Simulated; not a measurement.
**RuSe2: a trial structure relaxed**

Aim: relax RuSe2 from this start, structure listed in a database for this formula (Pa-3, No. 205), and see where it ends.

Computed with an electronic-structure code (DFT r2SCAN, scalar-relativistic, plane waves, PAW, unless a step's input says otherwise).

### Step 1. The starting structure

The structure is cubic, space group Pa-3 (No. 205). Conventional cell: a = 5.972 Å, b = 5.972 Å, c = 5.972 Å, α = 90.00°, β = 90.00°, γ = 90.00°. Ru (site symmetry -3) is surrounded by 6 Se at 2.49 Å. Se (site symmetry 3) is surrounded by 1 Se at 2.47 Å and 3 Ru at 2.49 Å.

As a file:

```
CELL_PARAMETERS angstrom
5.97163 0.00000 0.00000
0.00000 5.97163 0.00000
0.00000 0.00000 5.97163
ATOMIC_POSITIONS crystal
Ru 0.00000 0.50000 0.50000
Ru 0.50000 0.50000 0.00000
Ru 0.50000 0.00000 0.50000
Ru 0.00000 0.00000 0.00000
Se 0.38058 0.11942 0.88058
Se 0.11942 0.88058 0.38058
Se 0.88058 0.38058 0.11942
Se 0.61942 0.61942 0.61942
Se 0.38058 0.38058 0.38058
Se 0.11942 0.61942 0.88058
Se 0.88058 0.11942 0.61942
Se 0.61942 0.88058 0.11942
```

### Step 2. Quick check of gap, pressure and forces

Input file input.yaml:

```yaml
crystal:
  lattice:
    - [5.97163235, 0.0, 0.0]
    - [0.0, 5.97163235, 0.0]
    - [0.0, 0.0, 5.97163235]
  atoms:
    - { symbol: Ru, position: [0.0, 0.5, 0.5], spin: 1.0 }
    - { symbol: Ru, position: [0.5, 0.5, 0.0], spin: 1.0 }
    - { symbol: Ru, position: [0.5, 0.0, 0.5], spin: 1.0 }
    - { symbol: Ru, position: [0.0, 0.0, 0.0], spin: 1.0 }
    - { symbol: Se, position: [0.38058187, 0.11941813, 0.88058187] }
    - { symbol: Se, position: [0.11941813, 0.88058187, 0.38058187] }
    - { symbol: Se, position: [0.88058187, 0.38058187, 0.11941813] }
    - { symbol: Se, position: [0.61941813, 0.61941813, 0.61941813] }
    - { symbol: Se, position: [0.38058187, 0.38058187, 0.38058187] }
    - { symbol: Se, position: [0.11941813, 0.61941813, 0.88058187] }
    - { symbol: Se, position: [0.88058187, 0.11941813, 0.61941813] }
    - { symbol: Se, position: [0.61941813, 0.88058187, 0.11941813] }
basis:
  ecutwfc: 500
kpoints:
  mp_grid: { grid: [4, 4, 4] }
hamiltonian:
  xc: r2scan
scf:
  occupations: { method: gaussian, width: 0.1 }
  lower_state_search: "off"
output:
  forces: true
  stress: true
  eigenvalues: true
  populations: true
magnetization:
  spin_polarized: true
```

Launch:

```console
$ dft run input.yaml --threads 4 --pin off --max-ram 10240MiB --backend cpu --events-out ev --progress --plain --runs-dir out
```

The program printed, shortened:

```text
Warning: RAYON_NUM_THREADS=4 ignored (pool sized by the plan → 4); use --threads N
[...]
Pseudopotentials: kind: paw
Pseudopotential: Ru, paw, valence charge 16, recommended cutoff 500 eV (meta_gga), Ru.paw
Pseudopotential: Se, paw, valence charge 16, recommended cutoff 500 eV (meta_gga), Se.paw
Functional definition: r2SCAN
[...]
Crystal: 12 atoms, lattice volume = 212.951 Å³
Basis set: ecut = 500 eV, 5449 PW (Γ), exchange–correlation on 180×180×180 points (64 copies of the dense FFT grid, shifted against one another)
Bands: 118, of which v1, the nominal top of the filled ones, is band 96 counted from 1 (95 counted from 0)
Symmetry: 24 space group operations
Space group: Pa-3 (ITA 205), of the structure as read, at distance tolerance 6.0e-5 Å
Magnetic group: BNS 205.33 (UNI 1535), of the structure as read, at distance tolerance 6.0e-5 Å
k-points: 11 of 64
[...]
Starting moments: Σ|m| = 4 μB on 4 of 12 sites
[...]
SCF iter   1: F=-67391.852871 eV  HF=-67393.456415 eV  |F-HF|=1.60e0  |Δ(HF+E_count)|=         —  Δρ=5.35e-2 (↑5.35e-2 ↓3.14e-2)  dr2=5.61e0  dr2_τ=2.03e-1  dr2_m=1.44e0  M=0.031 μB ∫|m|=1.578 μB  β_m=0.30  ethr=2.91e-3  ⟨swp⟩=1.3  Hψ=11575  notcnv=0
[...]
spin=Collinear: Resta preconditioning applied to the charge; magnetization (m = ρ↑ − ρ↓) channel mixes plain (no charge-response kernel on spin).
[...]
spin-set hold released at iteration 8 (site moments contracting): the magnetisation degrees of freedom join the quasi-Newton model from the next iteration; the mixer history was flushed
[...]
WARN: the starting moments were not kept: the SCF closed with an absolute magnetisation of 3.0e-5 μB, where they sum to 4 μB in size (4 sites). That is at most 0.1 of that sum. Measured as dr2_m measures the in/out step, that magnetisation stands 4.2e-11 eV from none, at or under the [...]
SCF converged after 17 iterations
Magnetization: 0.0000 μB (96.0000 up, 96.0000 down)
Absolute magnetization: 0.0000 μB (∫|ρ↑−ρ↓|, with the PAW one-centre terms)
Spin contamination: 0.0000 ħ² per cell (⟨S²⟩ above its minimum at these occupations)
[...]
Free energy (F): -67394.127246 eV
[...]
E sigma→0 (E₀):  -67394.127246 eV
Entropy (-TS):   -0.000002 eV (-0.000 meV/atom)
Fermi energy:    14.141104 eV
[...]
--- Forces (eV/Å), atoms counted from 1 ---
  atom   1  Ru     0.00000000    -0.00000000    -0.00000000
  atom   2  Ru     0.00000000     0.00000000    -0.00000000
  atom   3  Ru     0.00000000    -0.00000000    -0.00000000
  atom   4  Ru     0.00000000    -0.00000000     0.00000000
  atom   5  Se    -0.02509487     0.02509487    -0.02509487
  atom   6  Se     0.02509487    -0.02509487    -0.02509487
  atom   7  Se    -0.02509487    -0.02509487     0.02509487
  atom   8  Se     0.02509487     0.02509487     0.02509487
[...]
--- Stress (GPa, compression-positive) ---
       -0.051912       0.000000       0.000000
        0.000000      -0.051912       0.000000
        0.000000       0.000000      -0.051912
  P = ⅓ Tr σ = -0.0519 GPa (-0.519 kbar)
--- Band table (eV; the first three rows and the last of 22) ---
[...]
--- Löwdin populations: 12 sites ---
  site symbol       q [e]    m [muB]
     0     Ru     15.9361    -0.0000
     1     Ru     15.9361    -0.0000
     2     Ru     15.9361    -0.0000
     3     Ru     15.9361    -0.0000
     4     Se     15.9391     0.0000
     5     Se     15.9391     0.0000
     6     Se     15.9391     0.0000
     7     Se     15.9391     0.0000
     8     Se     15.9391     0.0000
     9     Se     15.9391     0.0000
    10     Se     15.9391     0.0000
    11     Se     15.9391     0.0000
  spilling = 0.003871 (of n_electrons = 192.000000)
```

It took 22 s on 4 threads of Intel Xeon 6975P-C (Granite Rapids), shared host; peak memory 1.6 GiB.

Site by site:

| atom | Löwdin electrons |
| --- | --- |
| Ru1 | 15.94 |
| Ru2 | 15.94 |
| Ru3 | 15.94 |
| Ru4 | 15.94 |
| Se5 | 15.94 |
| Se6 | 15.94 |
| Se7 | 15.94 |
| Se8 | 15.94 |
| Se9 | 15.94 |
| Se10 | 15.94 |
| Se11 | 15.94 |
| Se12 | 15.94 |

The Löwdin counts miss 0.74 of the 192 electrons, which the atomic orbitals do not span, so they are no charges.

Read-out: pressure -0.1 GPa, largest force 0.04 eV/Å, gap on this mesh 0.56 eV. By this gap the next run takes a mesh of 6×6×6 and a smearing of 0.02 eV.

### Step 3. The relaxation

Input file input.yaml:

```yaml
crystal:
  lattice:
    - [5.97163235, 0.0, 0.0]
    - [0.0, 5.97163235, 0.0]
    - [0.0, 0.0, 5.97163235]
  atoms:
    - { symbol: Ru, position: [0.0, 0.5, 0.5] }
    - { symbol: Ru, position: [0.5, 0.5, 0.0] }
    - { symbol: Ru, position: [0.5, 0.0, 0.5] }
    - { symbol: Ru, position: [0.0, 0.0, 0.0] }
    - { symbol: Se, position: [0.38058187, 0.11941813, 0.88058187] }
    - { symbol: Se, position: [0.11941813, 0.88058187, 0.38058187] }
    - { symbol: Se, position: [0.88058187, 0.38058187, 0.11941813] }
    - { symbol: Se, position: [0.61941813, 0.61941813, 0.61941813] }
    - { symbol: Se, position: [0.38058187, 0.38058187, 0.38058187] }
    - { symbol: Se, position: [0.11941813, 0.61941813, 0.88058187] }
    - { symbol: Se, position: [0.88058187, 0.11941813, 0.61941813] }
    - { symbol: Se, position: [0.61941813, 0.88058187, 0.11941813] }
basis:
  ecutwfc: 500
kpoints:
  mp_grid: { grid: [6, 6, 6] }
hamiltonian:
  xc: r2scan
scf:
  occupations: { method: gaussian, width: 0.02 }
output:
  forces: true
  stress: true
  eigenvalues: true
relax:
  adjacent_minimum: "off"
  f_tol: 0.01
  max_steps: 80
  cell: { stress_tol: 0.05 }
```

Launch:

```console
$ dft run input.yaml --threads 4 --pin off --max-ram 10240MiB --backend cpu --events-out ev --progress --plain --runs-dir out
```

The program printed:

```text
Warning: RAYON_NUM_THREADS=4 ignored (pool sized by the plan → 4); use --threads N
Engine: dft, x86_64-unknown-linux-gnu
[... 4 set-up lines as earlier in the session ...]
  parameter k0 = 0.174
  parameter k1 = 0.065
  parameter a1 = 4.9479
  exchange = r2scan_x(k0 = k0, k1 = k1, a1 = a1)
  correlation = r2scan_c
Crystal: 12 atoms, lattice volume = 212.951 Å³
Basis set: ecut = 500 eV, 5449 PW (Γ), exchange–correlation on 180×180×180 points (64 copies of the dense FFT grid, shifted against one another)
Bands: 116, of which v1, the nominal top of the filled ones, is band 96 counted from 1 (95 counted from 0)
[... 2 set-up lines as earlier in the session ...]
k-points: 24 of 216
Non-local potential: Ru, projectors of the file, l = 0: 3, l = 1: 2, l = 2: 2, l = 3: 1
Non-local potential: Se, projectors of the file, l = 0: 2, l = 1: 2, l = 2: 3, l = 3: 1
PAW form: soft (Blöchl's): semilocal exchange-correlation on the pseudo side does not see the compensation charge
PAW frozen core: Ru, regenerated for the run's functional (the file was generated under x = pbe(κ = 0.804, μ = 0.2195149727645171), c = pbe(β = 0.06672455060314922))
PAW frozen core: Se, regenerated for the run's functional (the file was generated under x = pbe(κ = 0.804, μ = 0.2195149727645171), c = pbe(β = 0.06672455060314922))
PAW one-centre angular grid: Ru, 590 points (default); XC on 160 Gauss nodes
PAW one-centre angular grid: Se, 590 points (default); XC on 160 Gauss nodes
Initial density: superposition of atomic densities (neutral atoms: chi_scale 0, normalization atom), corrected by the library's trained network
Initial wavefunctions: pseudopotential atomic-orbital guess
Functional: x = r2scan, c = r2scan; τ floored in thin density (d = 2e-4 eV/Å³)
SCF iter   1: F=—  HF=-67393.954059 eV  |F-HF|=—  |Δ(HF+E_count)|=         —  Δρ=7.74e-3  dr2=4.99e-2  dr2_τ=2.31e-1  ethr=1.77e-3  ⟨swp⟩=5.8  Hψ=9550  notcnv=0  defer=8
preconditioner: auto → Resta (q_TF=auto, 2.682 Å⁻¹)  ε∞=6.2  [insulator: Δε(μ)=0.543 eV  Ē_g=10.020 eV  σ=0.020 eV  W_gap=1.00  n_scr=80 (ndim 8)  ℏωp=22.8 eV  f_vac=0.000  D(μ)=0.00/eV (n_scr^D=0)  ε∞_Penn≈6.2]
SCF iter   2: F=—  HF=-67394.123990 eV  |F-HF|=—  |Δ(HF+E_count)|=   1.70e-1  Δρ=4.87e-3  dr2=2.36e-2  dr2_τ=2.77e-3  ethr=2.60e-5  ⟨swp⟩=2.0  Hψ=5674  notcnv=0  defer=324
SCF iter   3: F=—  HF=-67394.126766 eV  |F-HF|=—  |Δ(HF+E_count)|=   2.78e-3  Δρ=2.76e-3  dr2=6.77e-3  dr2_τ=4.84e-4  ethr=1.23e-5  ⟨swp⟩=2.0  Hψ=3281  notcnv=0  defer=324
SCF iter   4: F=—  HF=-67394.128830 eV  |F-HF|=—  |Δ(HF+E_count)|=   2.06e-3  Δρ=3.71e-4  dr2=3.81e-4  dr2_τ=4.37e-5  ethr=3.53e-6  ⟨swp⟩=2.0  Hψ=3568  notcnv=0  defer=324
SCF iter   5: F=—  HF=-67394.128831 eV  |F-HF|=—  |Δ(HF+E_count)|=   6.84e-7  Δρ=1.79e-4  dr2=2.64e-5  dr2_τ=2.21e-6  ethr=1.98e-7  ⟨swp⟩=2.0  Hψ=4675  notcnv=0  defer=324
SCF iter   6: F=—  HF=-67394.128731 eV  |F-HF|=—  |Δ(HF+E_count)|=   9.96e-5  Δρ=4.00e-5  dr2=4.61e-6  dr2_τ=3.11e-7  ethr=1.38e-8  ⟨swp⟩=2.0  Hψ=4498  notcnv=0  defer=324
SCF iter   7: F=-67394.128732 eV  HF=-67394.128732 eV  |F-HF|=6.22e-8  |Δ(HF+E_count)|=   6.72e-7  Δρ=7.10e-6  dr2=6.13e-8  dr2_τ=5.50e-9  ethr=5.21e-11  ⟨swp⟩=7.7  Hψ=13671  notcnv=0
SCF 1 converged in 7 iterations: F = -67394.128732 eV  dr2 = 6.13e-8
relax step   1: F+E_penalty+E_count = -67394.12873201 eV  Δ(F+E_penalty+E_count) = +0.000e0 eV  max|allowed force component| = 2.525e-2 eV/Å  Δτ_max = 0.0000 Å  P = -0.055 GPa  Ω = 212.951 Å³  (7 SCF iters, dr2 threshold 1.00e-7 eV, accepted)
[... 11 lines left out ...]
relax step   2: F+E_penalty+E_count = -67394.12929659 eV  Δ(F+E_penalty+E_count) = -5.646e-4 eV  max|allowed force component| = 1.320e-3 eV/Å  Δτ_max = 0.0029 Å  P = +0.074 GPa  Ω = 212.745 Å³  energy of the carried Pulay correction = +4.895e-5 eV  (5 SCF iters, dr2 threshold 3.99e-8 eV, accepted)
[... 9 lines left out ...]
relax step   3: F+E_penalty+E_count = -67394.12929417 eV  Δ(F+E_penalty+E_count) = +2.419e-6 eV  max|allowed force component| = 2.106e-4 eV/Å  Δτ_max = 0.0002 Å  P = -0.008 GPa  Ω = 212.862 Å³  energy of the carried Pulay correction = +2.120e-5 eV  (5 SCF iters, dr2 threshold 1.39e-8 eV, accepted)
[... 9 lines left out ...]
relax step   4: F+E_penalty+E_count = -67394.12928589 eV  Δ(F+E_penalty+E_count) = +8.286e-6 eV  max|allowed force component| = 2.164e-4 eV/Å  Δτ_max = 0.0000 Å  P = -0.008 GPa  Ω = 212.862 Å³  stress off target by 8.12e-3 GPa  SCF on the basis re-selected at this cell (its energy is not comparable with the rows above)  (5 SCF iters)
basis re-selected at this cell: Δ(F+E_penalty+E_count) = +8.286e-6 eV, ΔP = -0.000 GPa vs the last step (what re-selecting the basis moved, of the pressure what is left beyond the Pulay correction that the steps carried, after the strain that the cell walked since its last selection, with what the two solves' SCF thresholds leave and, on support functions, any second-order correction that the steps lacked; it is no measure of the basis error at this ecutwfc). This SCF's stress stands 8.12e-3 GPa from its target on what of the cell is left free (relax.cell.stress_tol is 5.00e-2 GPa) and its largest allowed force component is 2.16e-4 eV/Å (relax.f_tol is 1.00e-2 eV/Å): within both
SCF converged after 5 iterations
Free energy (F): -67394.129286 eV
Harris-Foulkes:  -67394.129286 eV  (|F-HF|=1.46e-11)
Internal energy: -67394.129286 eV  (E = F + TS)
E sigma→0 (E₀):  -67394.129286 eV
Fermi energy:    14.120243 eV
--- Per-component energies (eV) ---
  E_band       = -3268.865751
  E_kinetic    = 3017.703925
  E_local      = -22865.780904  (includes V_loc(G=0)·N_el)
  E_nonlocal   = -3370.245361
  E_hartree    = 10515.996462
  E_xc         = -1525.536799
  E_vxc        = -1915.465379  (∫ρ·V_xc dr)
  E_paw        = -29330.462358  (= ΣΔE_a)
  E_vpaw       = 717.520694  (= ΣTr[D̂ρ^β])
  E_aug_tail   = -0.001275  (compensation charges beyond the density's cutoff)
  E_vtau       = 115.409310  (kinetic-family band-sum trace: ∫τ·v_τ [+ j·A + Jᵃ·Aᵃ] dr)
  E_ewald      = -23820.440992
  E_core_change = -15.361984  (= ΣΔE_core)
  E_smearing   = -0.000000  (= −TS)
  E_closure    = 0.000000  (closes the sum)
  Σ components = -67394.129286   (vs F -67394.129286, Δ=0.00e0)
--- Forces (eV/Å), atoms counted from 1 ---
  atom   1  Ru    -0.00000000     0.00000000    -0.00000000
  atom   2  Ru    -0.00000000    -0.00000000    -0.00000000
  atom   3  Ru    -0.00000000     0.00000000    -0.00000000
  atom   4  Ru     0.00000000     0.00000000    -0.00000000
  atom   5  Se     0.00021640    -0.00021640     0.00021640
  atom   6  Se    -0.00021640     0.00021640     0.00021640
  atom   7  Se     0.00021640     0.00021640    -0.00021640
  atom   8  Se    -0.00021640    -0.00021640    -0.00021640
  atom   9  Se     0.00021640     0.00021640     0.00021640
  atom  10  Se    -0.00021640    -0.00021640     0.00021640
  atom  11  Se     0.00021640    -0.00021640    -0.00021640
  atom  12  Se    -0.00021640     0.00021640    -0.00021640
  max |Σ_I F_I| component: 5.34e-18 eV/Å
--- Stress (GPa, compression-positive) ---
       -0.008117      -0.000000       0.000000
       -0.000000      -0.008117       0.000000
        0.000000       0.000000      -0.008117
  P = ⅓ Tr σ = -0.0081 GPa (-0.081 kbar)
--- Band table (eV; the first three rows and the last of 24) ---
  k-point 0: bands = ["-59.9010", "-59.9006", "-59.9006", "-59.9006", "-35.0985", "-35.0985", "-35.0985", "-35.0972", "-35.0445", "-35.0432", "-35.0432", "-35.0432", "-35.0329", "-35.0329", "-35.0329", "-35.0318", "-35.0318", "-35.0310", "-35.0310", "-35.0310", "-35.0152", "-35.0152", "-35.0151", "-35.0151", "-35.0151", "-35.0143", "-35.0143", "-35.0143", "-34.9077", "-34.9077", "-34.9077", "-34.9064", "-34.9064", "-34.9064", "-34.9059", "-34.9059", "-34.9051", "-34.9051", "-34.9051", "-34.9049", "-34.9049", "-34.9048", "-34.9048", "-34.9048", "-29.2529", "-29.2529", "-29.2529", "-29.2453", "-29.2453", "-29.2433", "-29.2433", "-29.2433", "-29.0214", "-29.0173", "-29.0173", "-29.0173", "-2.2460", "-0.7148", "-0.7148", "-0.7148", "1.2046", "1.2046", "1.2046", "2.1465", "7.6389", "7.6389", "7.6389", "9.0629", "9.0629", "9.0629", "9.1910", "9.1910", "9.1910", "9.8902", "9.8902", "9.9249", "9.9249", "10.0963", "10.0963", "10.0963", "10.1922", "12.0685", "12.0685", "12.0685", "12.5578", "12.5578", "12.5578", "13.0263", "13.0263", "13.1841", "13.1841", "13.1841", "13.5002", "13.5763", "13.5763", "13.5763", "14.3867", "15.9658", "15.9658", "15.9658", "16.4850", "16.4850", "16.4850", "18.4847", "18.4847", "18.4847", "19.0030", "19.0030", "21.2537", "21.4379", "21.4379", "21.4379", "22.8419", "22.8419", "22.8419", "23.4098"]
[... 3 lines left out ...]
--- Relaxed structure (3 steps of the walk, 3 accepted, 1 SCFs on fresh bases) ---
  F+E_penalty+E_count = -67394.12928589 eV   max|allowed force component| = 2.164e-4 eV/Å   (the final SCF, on the basis selected at the relaxed cell)
  cell:  # Å, volume = 212.8618 Å³
    - [5.9708005108709035, 4.81482486096809e-35, 0.0]
    - [6.419766481290786e-35, 5.9708005108709035, 0.0]
    - [0.0, 0.0, 5.9708005108709035]
  atoms:
    - { symbol: Ru, position: [1.531902048582487e-20, 0.5, 0.5] }
    - { symbol: Ru, position: [0.5, 0.5, 6.80845354925549e-21] }
    - { symbol: Ru, position: [0.5, 7.186700968658559e-21, 0.5] }
    - { symbol: Ru, position: [1.5319020485824873e-20, 7.186700968658559e-21, 6.808453549255493e-21] }
    - { symbol: Se, position: [0.3802892642117393, 0.1197107357882607, 0.8802892642117393] }
    - { symbol: Se, position: [0.1197107357882607, 0.8802892642117393, 0.3802892642117393] }
    - { symbol: Se, position: [0.8802892642117393, 0.3802892642117393, 0.1197107357882607] }
    - { symbol: Se, position: [0.6197107357882606, 0.6197107357882606, 0.6197107357882606] }
    - { symbol: Se, position: [0.3802892642117393, 0.3802892642117393, 0.3802892642117393] }
    - { symbol: Se, position: [0.1197107357882607, 0.6197107357882606, 0.8802892642117393] }
    - { symbol: Se, position: [0.8802892642117393, 0.1197107357882607, 0.6197107357882606] }
    - { symbol: Se, position: [0.6197107357882606, 0.8802892642117393, 0.1197107357882607] }
```

Run time: 38 s. Hardware: 4 threads of Intel Xeon 6975P-C (Granite Rapids), shared host; peak memory 1.6 GiB.

Step by step:

| step | E - E(step 1) (eV/cell) | largest force component (eV/Å) | pressure (GPa) | volume (Å³) |
| --- | --- | --- | --- | --- |
| 1 | 0.0000 | 0.0253 | -0.05 | 212.95 |
| 2 | -0.0006 | 0.0013 | 0.07 | 212.75 |
| 3 | -0.0006 | 0.0002 | -0.01 | 212.86 |
| 4 | -0.0006 | 0.0002 | -0.01 | 212.86 |

Step 1 is the start. Step 4 repeats the geometry before it on a plane-wave basis chosen anew for that cell, so its energy need not be comparable with the rows above.

|  | before | after | change |
| --- | --- | --- | --- |
| a (Å) | 5.972 | 5.971 | 0.0 % |
| b (Å) | 5.972 | 5.971 | 0.0 % |
| c (Å) | 5.972 | 5.971 | 0.0 % |
| volume (Å³/atom) | 17.75 | 17.74 | 0.0 % |
| shortest distance (Å) | 2.470 | 2.476 | +0.2 % |
| space group (0.01 Å) | Pa-3 | Pa-3 | same |

Forces and stress were held to the start's 24 operations: a distortion of lower symmetry was not tested.

### Step 4. Results

Formation energies count from the elements, computed with the same settings in runs not shown here.

```
                          quantity                                                                      value
                              cell  a = 5.971 Å, b = 5.971 Å, c = 5.971 Å, α = 90.00°, β = 90.00°, γ = 90.00°
                       space group                                                             Pa-3 (No. 205)
                            volume                                                              17.74 Å³/atom
                   gap on the mesh                                                                    0.53 eV
formation energy from the elements                                                             -0.524 eV/atom
```

**Reading.** The space group stayed Pa-3, and from the first guess the volume went from 17.75 to 17.74 Å³/atom. With -0.52 eV/atom it lies under the elements, which doesn't yet make it stable against other compounds of them.

The gaps are Kohn-Sham values of a semilocal functional, not quasiparticle or optical gaps. Such gaps usually fall short of the measured ones.
